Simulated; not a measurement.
Cu3Pd, 4 atoms in the cell. The structure is tetragonal, space group P4/mmm (No. 123). The conventional cell has a = 3.697 Å, b = 3.697 Å, c = 3.659 Å, α = 90.00°, β = 90.00°, γ = 90.00°. Around Pd (site symmetry 4/mmm) lie 12 Cu at 2.60 to 2.61 Å. Cu (site symmetry 4/mmm) is surrounded by 8 Cu at 2.60 Å and 4 Pd at 2.61 Å. Cu (site symmetry mmm) has 4 Pd at 2.60 Å and 8 Cu at 2.60 to 2.61 Å as nearest neighbours. 

| Property | Result |
| --- | --- |
| Program | unnamed code |
| Task | single point |
| Functional | PBE |
| Potentials or basis | built-in PAW |
| Cutoff | 420 eV (not typed: the program's choice for these potentials) |
| k mesh | 7 × 7 × 7 |
| Occupations | fermi-dirac, width 0.05 eV |
| Spin | no spin polarisation |

Potentials or basis: built-in PAW.

The run is started by

```sh
$ dft run input.yaml --threads 2 --pin off --max-ram 5120MiB --backend cpu --events-out ev --progress --plain --runs-dir out
```

Hardware: 2 threads of Intel(R) Xeon(R) Processor @ 2.70GHz (shared host).

Task: Estimate the wall time of this run.

Result: Wall time 2.4 s on 2 threads of Intel(R) Xeon(R) Processor @ 2.70GHz (shared host), peak memory 0.4 GiB. Counts: scf iterations 7, plane waves 981, k points 40, bands 45.
